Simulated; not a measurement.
# MoPt (P-6m2): reference runs

Aim: a first look at MoPt with PBE, on the cell as given and on a disturbed one, and energy against volume gives the equilibrium volume and stiffness.

Program: an electronic-structure code. These are calculated values, not measurements. Logs are shortened: lines on timing, memory, paths and dates and some standing lists are left out, and cuts for length are marked.

## Step 1: Starting point

Symmetry: P-6m2, No. 187, hexagonal system. The conventional cell has a = 2.821 Å, b = 2.821 Å, c = 4.527 Å, α = 90.00°, β = 90.00°, γ = 120.00°. Around Pt (site symmetry -6m2) lie 6 Mo at 2.79 Å and 6 Pt at 2.82 Å. Mo (site symmetry -6m2) is surrounded by 6 Pt at 2.79 Å and 6 Mo at 2.82 Å.

The cell comes from a database or a generator and needn't be the stable form of this composition.

## Step 2: Single point, PBE

File input.yaml:

```yaml
crystal:
  lattice:
    - [2.8214747274, 0.0, 0.0]
    - [-1.4107373637, 2.44346879, 0.0]
    - [0.0, 0.0, 4.527088]
  atoms:
    - { symbol: Pt, position: [0.3333333333, 0.6666666667, 0.5] }
    - { symbol: Mo, position: [0.6666666667, 0.3333333333, 0.0] }
hamiltonian:
  xc: pbe
  pseudopotentials: { kind: paw }
kpoints:
  mp_grid: { grid: [11, 11, 6] }
scf:
  occupations: { method: fermi_dirac, width: 0.05 }
output:
  forces: true
  stress: true
  eigenvalues: true
  write_density: true
  write_potential: true
  elf: true
  volumetric_format: npy
```

Potentials or basis: built-in PAW.

Launch:

```
$ dft run input.yaml --threads 2 --pin off --max-ram 5120MiB --backend cpu --events-out ev --progress --plain --runs-dir out
```

Standard output:

```text
Warning: RAYON_NUM_THREADS=2 ignored (pool sized by the plan → 2); use --threads N
Engine: dft, x86_64-unknown-linux-gnu
Pseudopotentials: kind: paw
Pseudopotential: Pt, paw, valence charge 18, recommended cutoff 420 eV (normal), Pt.paw
Pseudopotential: Mo, paw, valence charge 14, recommended cutoff 420 eV (normal), Mo.paw
Functional definition: PBE
  parameter kappa = 0.804
  parameter beta = 0.06672455060314922
  exchange = pbe_x(kappa = kappa, mu = beta*pi^2/3)
  correlation = pbe_c(beta = beta)
Crystal: 2 atoms, lattice volume = 31.211 Å³
Basis set: ecut = 420 eV, 615 PW (Γ), exchange–correlation on 40×40×64 points (8 copies of the dense FFT grid, shifted against one another)
Bands: 20, of which v1, the nominal top of the filled ones, is band 16 counted from 1 (15 counted from 0)
Symmetry: 12 space group operations
Space group: P-6m2 (ITA 187), of the structure as read, at distance tolerance 3.1e-5 Å
k-points: 64 of 726 (time reversal used)
Non-local potential: Pt, projectors of the file, l = 0: 3, l = 1: 2, l = 2: 2, l = 3: 1
Non-local potential: Mo, projectors of the file, l = 0: 3, l = 1: 2, l = 2: 2, l = 3: 1
PAW form: soft (Blöchl's): semilocal exchange-correlation on the pseudo side does not see the compensation charge
PAW one-centre angular grid: Pt, 590 points (default); XC on 64 Gauss nodes
PAW one-centre angular grid: Mo, 590 points (default); XC on 64 Gauss nodes
Initial density: superposition of atomic densities (neutral atoms: chi_scale 0, normalization atom), corrected by the library's trained network
Initial wavefunctions: pseudopotential atomic-orbital guess
Functional: x = pbe(κ = 0.804, μ = 0.2195149727645171), c = pbe(β = 0.06672455060314922)
SCF iter   1: F=—  HF=-17479.373415 eV  |F-HF|=—  |Δ(HF+E_count)|=         —  Δρ=9.66e-3  dr2=1.88e-2  ethr=1.77e-3  ⟨swp⟩=4.8  Hψ=5163  notcnv=0
preconditioner: auto → none  [metal: Δε(μ)=0.089 eV  Ē_g=6.153 eV  σ=0.050 eV  W_gap=0.42  n_scr=8 (ndim 8)  ℏωp=26.6 eV  f_vac=0.000  D(μ)=1.16/eV (n_scr^D=8)  sad-step TF]
SCF iter   2: F=—  HF=-17479.375360 eV  |F-HF|=—  |Δ(HF+E_count)|=   1.95e-3  Δρ=5.91e-3  dr2=1.23e-2  ethr=5.87e-5  ⟨swp⟩=1.4  Hψ=1852  notcnv=0
SCF iter   3: F=—  HF=-17479.374844 eV  |F-HF|=—  |Δ(HF+E_count)|=   5.16e-4  Δρ=5.01e-4  dr2=8.56e-5  ethr=3.86e-5  ⟨swp⟩=1.0  Hψ=1280  notcnv=0
SCF iter   4: F=—  HF=-17479.374857 eV  |F-HF|=—  |Δ(HF+E_count)|=   1.30e-5  Δρ=1.40e-4  dr2=7.26e-6  ethr=2.67e-7  ⟨swp⟩=2.0  Hψ=1793  notcnv=0
SCF iter   5: F=—  HF=-17479.374857 eV  |F-HF|=—  |Δ(HF+E_count)|=   7.26e-7  Δρ=3.81e-5  dr2=3.06e-7  ethr=2.27e-8  ⟨swp⟩=2.0  Hψ=1852  notcnv=0
SCF iter   6: F=-17479.374856 eV  HF=-17479.374856 eV  |F-HF|=2.62e-10  |Δ(HF+E_count)|=   4.92e-8  Δρ=4.97e-6  dr2=3.51e-9  ethr=3.13e-10  ⟨swp⟩=7.6  Hψ=7644  notcnv=0
SCF 1 converged in 6 iterations: F = -17479.374856 eV  dr2 = 3.51e-9
SCF converged after 6 iterations
Free energy (F): -17479.374856 eV
Harris-Foulkes:  -17479.374856 eV  (|F-HF|=2.62e-10)
Internal energy: -17479.363958 eV  (E = F + TS)
E sigma→0 (E₀):  -17479.369407 eV
Entropy (-TS):   -0.010899 eV (-5.449 meV/atom)
Fermi energy:    21.973277 eV
--- Per-component energies (eV) ---
  E_band       = -204.136058
  E_kinetic    = 1077.612566
  E_local      = -2363.861566  (includes V_loc(G=0)·N_el)
  E_nonlocal   = 341.033552
  E_hartree    = 852.593687
  E_xc         = -445.535464
  E_vxc        = -532.217694  (∫ρ·V_xc dr)
  E_paw        = -12654.715508  (= ΣΔE_a)
  E_vpaw       = -431.890570  (= ΣTr[D̂ρ^β])
  E_aug_tail   = 0.000243  (compensation charges beyond the density's cutoff)
  E_ewald      = -4286.491468
  E_smearing   = -0.010899  (= −TS)
  E_closure    = 0.000000  (closes the sum)
  Σ components = -17479.374856   (vs F -17479.374856, Δ=0.00e0)
--- Forces (eV/Å), atoms counted from 1 ---
  atom   1  Pt     0.00000000     0.00000000     0.00000000
  atom   2  Mo     0.00000000    -0.00000000     0.00000000
  max |Σ_I F_I| component: 1.85e-17 eV/Å
--- Stress (GPa, compression-positive) ---
       -2.256534      -0.000000       0.000000
        0.000000      -2.256534       0.000000
        0.000000       0.000000      -1.058211
  P = ⅓ Tr σ = -1.8571 GPa (-18.571 kbar)
--- Band table (eV; the first three rows and the last of 64) ---
  k-point 0: bands = ["-76.9884", "-39.2010", "-31.3353", "-30.9854", "-30.9854", "-13.3697", "-12.6612", "-12.6612", "12.7549", "15.6424", "18.2280", "18.2280", "19.5150", "19.6092", "19.6092", "21.2699", "21.2699", "22.2681", "24.0528", "24.0528"]
  k-point 1: bands = ["-76.9884", "-39.2016", "-31.3333", "-30.9853", "-30.9853", "-13.3776", "-12.6614", "-12.6614", "12.9973", "15.7505", "18.1847", "18.1847", "19.2924", "19.5451", "19.5451", "21.4341", "21.4341", "21.4631", "24.0637", "24.0637"]
  k-point 2: bands = ["-76.9884", "-39.2029", "-31.3292", "-30.9853", "-30.9853", "-13.3936", "-12.6616", "-12.6616", "13.5713", "16.0700", "18.1161", "18.1161", "18.5332", "19.3986", "19.3986", "20.2904", "21.8139", "21.8139", "24.0268", "24.0268"]
  k-point 63: bands = ["-76.9695", "-39.0311", "-31.2909", "-31.2210", "-31.1639", "-13.4565", "-13.2629", "-13.2072", "16.6276", "16.7391", "17.3183", "17.5412", "18.2132", "20.0918", "20.8689", "21.5766", "22.2348", "24.1517", "27.6426", "29.3925"]
```

It took 4.9 s on 2 threads of AMD EPYC (Zen 3), shared host; peak memory 0.37 GiB.

Results:

```yaml
Free_energy: -17479.3749 eV
Pressure: -1.9 GPa
Band_gap_on_the_k_mesh: none (metal or under the smearing width)
```

Stress tensor (GPa, compression positive):
```
-2.26  0.00  0.00
 0.00 -2.26  0.00
 0.00  0.00 -1.06
```

The run has no spin-orbit coupling, so splittings on Pt are missing.

## Step 3: Single point, PBE (atoms moved at random, drawn with an rms of 0.05 Å)

input.yaml, as its differences from that of step 2:

```diff
@@ -6,4 +6,4 @@
   atoms:
-    - { symbol: Pt, position: [0.3333333333, 0.6666666667, 0.5] }
-    - { symbol: Mo, position: [0.6666666667, 0.3333333333, 0.0] }
+    - { symbol: Pt, position: [0.340468, 0.670303, 0.503502] }
+    - { symbol: Mo, position: [0.677421, 0.331004, 0.01314] }
 hamiltonian:
```

Potentials or basis: built-in PAW.

Launch:

```
$ dft run input.yaml --threads 2 --pin off --max-ram 5120MiB --backend cpu --events-out ev --progress --plain --runs-dir out
```

It took 23 s on 2 threads of AMD EPYC (Zen 3), shared host; peak memory 0.53 GiB.

Results (log left out):

```yaml
Free_energy: -17479.3641 eV
Pressure: -1.6 GPa
Largest_force: 0.449 eV/Å
Band_gap_on_the_k_mesh: none (metal or under the smearing width)
```

Forces in eV/Å, atoms in the order of the input:
```
Pt   0.093 -0.072  0.433
Mo  -0.093  0.072 -0.433
```

Stress tensor (GPa, compression positive):
```
-2.28  0.25  0.10
 0.25 -1.88 -0.08
 0.10 -0.08 -0.57
```

Levels at points of the mesh, in eV from the Fermi level:
```
            k point  band 14  band 15  band 16  band 17  band 18  band 19
 (0.00, 0.00, 0.00)    -2.41    -2.34    -0.70    -0.69     0.30     2.04
(0.00, 0.00, -0.50)    -2.67    -2.66    -2.05     0.04     0.08     1.98
```

Spin-orbit coupling is left out, which matters for the levels of Pt.

## Step 4: Single point, PBE, 14.67 Å³/atom (volume scaled by 0.94)

File input.yaml:

```yaml
crystal:
  lattice:
    - [2.7638774491, 0.0, 0.0]
    - [-1.3819387245, 2.3935880838, 0.0]
    - [0.0, 0.0, 4.4346725177]
  atoms:
    - { symbol: Pt, position: [0.3333333333, 0.6666666667, 0.5] }
    - { symbol: Mo, position: [0.6666666667, 0.3333333333, 0.0] }
hamiltonian:
  xc: pbe
  pseudopotentials: { kind: paw }
kpoints:
  mp_grid: { grid: [11, 11, 6] }
scf:
  occupations: { method: fermi_dirac, width: 0.05 }
output:
  forces: true
  stress: true
  eigenvalues: true
```

Launch:

```
$ dft run input.yaml --threads 2 --pin off --max-ram 5120MiB --backend cpu --events-out ev --progress --plain --runs-dir out
```

It took 3.1 s on 2 threads of AMD EPYC (Zen 3), shared host; peak memory 0.35 GiB.

It converged, with:

- Free energy: -17479.2950 eV
- Pressure: 16.6 GPa
- Band gap on the k mesh: none (metal or under the smearing width)

## Step 5: Single point, PBE, 14.98 Å³/atom (volume scaled by 0.96)

input.yaml, as its differences from that of step 4:

```diff
@@ -2,5 +2,5 @@
   lattice:
-    - [2.7638774491, 0.0, 0.0]
-    - [-1.3819387245, 2.3935880838, 0.0]
-    - [0.0, 0.0, 4.4346725177]
+    - [2.7833420161, 0.0, 0.0]
+    - [-1.391671008, 2.4104448933, 0.0]
+    - [0.0, 0.0, 4.4659036349]
   atoms:
```

Launch:

```
$ dft run input.yaml --threads 2 --pin off --max-ram 5120MiB --backend cpu --events-out ev --progress --plain --runs-dir out
```

It took 3.4 s on 2 threads of AMD EPYC (Zen 3), shared host; peak memory 0.36 GiB.

The run converged. Its results:

* Free energy: -17479.3460 eV
* Pressure: 9.7 GPa
* Band gap on the k mesh: none (metal or under the smearing width)

## Step 6: Single point, PBE, 15.29 Å³/atom (volume scaled by 0.98)

input.yaml, as its differences from that of step 5:

```diff
@@ -2,5 +2,5 @@
   lattice:
-    - [2.7833420161, 0.0, 0.0]
-    - [-1.391671008, 2.4104448933, 0.0]
-    - [0.0, 0.0, 4.4659036349]
+    - [2.8025380848, 0.0, 0.0]
+    - [-1.4012690424, 2.4270691765, 0.0]
+    - [0.0, 0.0, 4.4967039436]
   atoms:
```

Potentials or basis: built-in PAW.

Launch:

```
$ dft run input.yaml --threads 2 --pin off --max-ram 5120MiB --backend cpu --events-out ev --progress --plain --runs-dir out
```

Wall time 3.4 s (2 threads of AMD EPYC (Zen 3), shared host); peak memory 0.36 GiB.

Results (log left out):

```
Free energy            : -17479.3717 eV
Pressure               : 3.6 GPa
Band gap on the k mesh : none (metal or under the smearing width)
```

## Step 7: Single point, PBE, 15.61 Å³/atom

input.yaml, as its differences from that of step 6:

```diff
@@ -2,5 +2,5 @@
   lattice:
-    - [2.8025380848, 0.0, 0.0]
-    - [-1.4012690424, 2.4270691765, 0.0]
-    - [0.0, 0.0, 4.4967039436]
+    - [2.8214747274, 0.0, 0.0]
+    - [-1.4107373637, 2.44346879, 0.0]
+    - [0.0, 0.0, 4.527088]
   atoms:
@@ -19 +19,5 @@
   eigenvalues: true
+  write_density: true
+  write_potential: true
+  elf: true
+  volumetric_format: npy
```

Launch:

```
$ dft run input.yaml --threads 2 --pin off --max-ram 5120MiB --backend cpu --events-out ev --progress --plain --runs-dir out
```

Run time: 4.7 s. Hardware: 2 threads of AMD EPYC (Zen 3), shared host; peak memory 0.37 GiB.

It converged, with:

```yaml
Free_energy: -17479.3749 eV
Pressure: -1.9 GPa
Band_gap_on_the_k_mesh: none (metal or under the smearing width)
```

## Step 8: Single point, PBE, 15.92 Å³/atom (volume scaled by 1.02)

input.yaml, as its differences from that of step 7:

```diff
@@ -2,5 +2,5 @@
   lattice:
-    - [2.8214747274, 0.0, 0.0]
-    - [-1.4107373637, 2.44346879, 0.0]
-    - [0.0, 0.0, 4.527088]
+    - [2.8401605351, 0.0, 0.0]
+    - [-1.4200802675, 2.4596511741, 0.0]
+    - [0.0, 0.0, 4.557069589]
   atoms:
```

Launch:

```
$ dft run input.yaml --threads 2 --pin off --max-ram 5120MiB --backend cpu --events-out ev --progress --plain --runs-dir out
```

It took 4.9 s on 2 threads of AMD EPYC (Zen 3), shared host; peak memory 0.38 GiB.

The run converged. Its results:

```yaml
Free_energy: -17479.3580 eV
Pressure: -6.7 GPa
Band_gap_on_the_k_mesh: none (metal or under the smearing width)
```

## Step 9: Single point, PBE, 16.23 Å³/atom (volume scaled by 1.04)

input.yaml, as its differences from that of step 8:

```diff
@@ -2,5 +2,5 @@
   lattice:
-    - [2.8401605351, 0.0, 0.0]
-    - [-1.4200802675, 2.4596511741, 0.0]
-    - [0.0, 0.0, 4.557069589]
+    - [2.8586036527, 0.0, 0.0]
+    - [-1.4293018264, 2.4756233825, 0.0]
+    - [0.0, 0.0, 4.5866617791]
   atoms:
@@ -19,5 +19 @@
   eigenvalues: true
-  write_density: true
-  write_potential: true
-  elf: true
-  volumetric_format: npy
```

Potentials or basis: built-in PAW.

Launch:

```
$ dft run input.yaml --threads 2 --pin off --max-ram 5120MiB --backend cpu --events-out ev --progress --plain --runs-dir out
```

It took 3.6 s on 2 threads of AMD EPYC (Zen 3), shared host; peak memory 0.36 GiB.

It converged, with:

| Item | Value |
| --- | --- |
| Free energy | -17479.3233 eV |
| Pressure | -11.0 GPa |
| Band gap on the k mesh | none (metal or under the smearing width) |

## Step 10: Single point, PBE, 16.54 Å³/atom (volume scaled by 1.06)

input.yaml, as its differences from that of step 9:

```diff
@@ -2,5 +2,5 @@
   lattice:
-    - [2.8586036527, 0.0, 0.0]
-    - [-1.4293018264, 2.4756233825, 0.0]
-    - [0.0, 0.0, 4.5866617791]
+    - [2.8768118102, 0.0, 0.0]
+    - [-1.4384059051, 2.4913921095, 0.0]
+    - [0.0, 0.0, 4.615876973]
   atoms:
```

Potentials or basis: built-in PAW.

Launch:

```
$ dft run input.yaml --threads 2 --pin off --max-ram 5120MiB --backend cpu --events-out ev --progress --plain --runs-dir out
```

Standard output:

```text
Warning: RAYON_NUM_THREADS=2 ignored (pool sized by the plan → 2); use --threads N
[... 9 set-up lines as earlier in the session ...]
Crystal: 2 atoms, lattice volume = 33.083 Å³
Basis set: ecut = 420 eV, 639 PW (Γ), exchange–correlation on 40×40×64 points (8 copies of the dense FFT grid, shifted against one another)
Bands: 20, of which v1, the nominal top of the filled ones, is band 16 counted from 1 (15 counted from 0)
[... 1 set-up line as earlier in the session ...]
Space group: P-6m2 (ITA 187), of the structure as read, at distance tolerance 3.2e-5 Å
k-points: 64 of 726 (time reversal used)
[... 8 set-up lines as earlier in the session ...]
SCF iter   1: F=—  HF=-17479.270791 eV  |F-HF|=—  |Δ(HF+E_count)|=         —  Δρ=9.04e-3  dr2=1.40e-2  ethr=1.77e-3  ⟨swp⟩=5.0  Hψ=5145  notcnv=0
preconditioner: auto → none  [metal: Δε(μ)=0.087 eV  Ē_g=5.706 eV  σ=0.050 eV  W_gap=0.40  n_scr=8 (ndim 8)  ℏωp=25.8 eV  f_vac=0.000  D(μ)=1.29/eV (n_scr^D=8)  sad-step TF]
SCF iter   2: F=—  HF=-17479.272960 eV  |F-HF|=—  |Δ(HF+E_count)|=   2.17e-3  Δρ=5.41e-3  dr2=8.81e-3  ethr=4.37e-5  ⟨swp⟩=1.9  Hψ=2009  notcnv=0
SCF iter   3: F=—  HF=-17479.272856 eV  |F-HF|=—  |Δ(HF+E_count)|=   1.04e-4  Δρ=4.79e-4  dr2=6.33e-5  ethr=2.75e-5  ⟨swp⟩=1.0  Hψ=1281  notcnv=0
SCF iter   4: F=—  HF=-17479.272874 eV  |F-HF|=—  |Δ(HF+E_count)|=   1.78e-5  Δρ=1.16e-4  dr2=6.16e-6  ethr=1.98e-7  ⟨swp⟩=2.0  Hψ=1780  notcnv=0
SCF iter   5: F=—  HF=-17479.272874 eV  |F-HF|=—  |Δ(HF+E_count)|=   1.95e-7  Δρ=3.12e-5  dr2=2.53e-7  ethr=1.93e-8  ⟨swp⟩=2.3  Hψ=1982  notcnv=0
SCF iter   6: F=-17479.272874 eV  HF=-17479.272874 eV  |F-HF|=1.50e-9  |Δ(HF+E_count)|=   5.23e-8  Δρ=4.29e-6  dr2=1.64e-9  ethr=3.13e-10  ⟨swp⟩=4.5  Hψ=4762  notcnv=0
SCF 1 converged in 6 iterations: F = -17479.272874 eV  dr2 = 1.64e-9
SCF converged after 6 iterations
Free energy (F): -17479.272874 eV
Harris-Foulkes:  -17479.272874 eV  (|F-HF|=1.50e-9)
Internal energy: -17479.261013 eV  (E = F + TS)
E sigma→0 (E₀):  -17479.266943 eV
Entropy (-TS):   -0.011861 eV (-5.931 meV/atom)
Fermi energy:    20.422452 eV
--- Per-component energies (eV) ---
  E_band       = -248.003069
  E_kinetic    = 1073.134961
  E_local      = -2481.397889  (includes V_loc(G=0)·N_el)
  E_nonlocal   = 340.941142
  E_hartree    = 890.265382
  E_xc         = -443.799934
  E_vxc        = -529.860387  (∫ρ·V_xc dr)
  E_paw        = -12654.366524  (= ΣΔE_a)
  E_vpaw       = -431.351891  (= ΣTr[D̂ρ^β])
  E_aug_tail   = 0.000257  (compensation charges beyond the density's cutoff)
  E_ewald      = -4204.038409
  E_smearing   = -0.011861  (= −TS)
  E_closure    = -0.000000  (closes the sum)
  Σ components = -17479.272874   (vs F -17479.272874, Δ=0.00e0)
--- Forces (eV/Å), atoms counted from 1 ---
  atom   1  Pt     0.00000000     0.00000000     0.00000000
  atom   2  Mo     0.00000000    -0.00000000     0.00000000
  max |Σ_I F_I| component: 9.25e-18 eV/Å
--- Stress (GPa, compression-positive) ---
      -14.832447       0.000000       0.000000
       -0.000000     -14.832447       0.000000
        0.000000       0.000000     -14.810515
  P = ⅓ Tr σ = -14.8251 GPa (-148.251 kbar)
--- Band table (eV; the first three rows and the last of 64) ---
  k-point 0: bands = ["-78.3327", "-40.7780", "-32.6641", "-32.3458", "-32.3458", "-14.9243", "-14.3119", "-14.3119", "11.6981", "14.5119", "16.9879", "16.9879", "18.1495", "18.2274", "18.2274", "19.8026", "19.8026", "20.7397", "22.3519", "22.3519"]
  k-point 1: bands = ["-78.3327", "-40.7784", "-32.6628", "-32.3458", "-32.3458", "-14.9298", "-14.3120", "-14.3120", "11.9309", "14.5993", "16.9483", "16.9483", "17.9309", "18.1712", "18.1712", "19.9487", "19.9487", "19.9684", "22.3583", "22.3583"]
  k-point 2: bands = ["-78.3327", "-40.7792", "-32.6602", "-32.3458", "-32.3458", "-14.9409", "-14.3122", "-14.3122", "12.4934", "14.8430", "16.8858", "16.8858", "17.1858", "18.0410", "18.0410", "18.8952", "20.2859", "20.2859", "22.3213", "22.3213"]
  k-point 63: bands = ["-78.3187", "-40.6448", "-32.6298", "-32.5339", "-32.4885", "-14.9692", "-14.8089", "-14.7921", "15.4853", "15.5892", "16.1546", "16.3311", "16.9723", "18.6651", "19.4399", "20.0511", "20.6522", "22.4295", "25.7896", "27.3319"]
```

It took 3.6 s on 2 threads of AMD EPYC (Zen 3), shared host; peak memory 0.36 GiB.

Results:

| Quantity | Value |
| --- | --- |
| Free energy | -17479.2729 eV |
| Pressure | -14.8 GPa |
| Band gap on the k mesh | none (metal or under the smearing width) |

## Step 11: Equation of state, PBE

Potentials or basis: built-in PAW.

No new run: the results of the series are fitted here.

What came out:

- Equilibrium volume: 15.49 Å³/atom
- Bulk modulus at fixed shape and positions: 266 GPa
- Pressure derivative of the bulk modulus: 4.8

Energy against volume, from the lowest point:
```
volume (Å³/atom)  energy (meV/atom)
          14.669              39.95
          14.981              14.44
          15.293               1.59
          15.605               0.00
          15.917               8.43
          16.230              25.76
          16.542              50.99
```

Caveat: the cell was scaled at fixed shape and fractional positions, which overstates the stiffness of a crystal with free parameters, most of all of layers and chains.

## Step 12: Summary

| task | cell | gap on the mesh (eV) | pressure (GPa) |
| --- | --- | --- | --- |
| single point | as given | none | -1.9 |
| single point | atoms moved at random, drawn with an rms of 0.05 Å | none | -1.6 |
| equation of state | as given | - | - |

Alike in all rows: level PBE; potentials or basis built-in PAW; no spin polarisation; k mesh 11 × 11 × 6; cutoff (eV) 420; smearing fermi-dirac 0.05 eV.

Caveats: the cell was scaled at fixed shape and fractional positions, which overstates the stiffness of a crystal with free parameters, most of all of layers and chains (some runs).

Absolute energies hang on the potentials; compare differences alone.
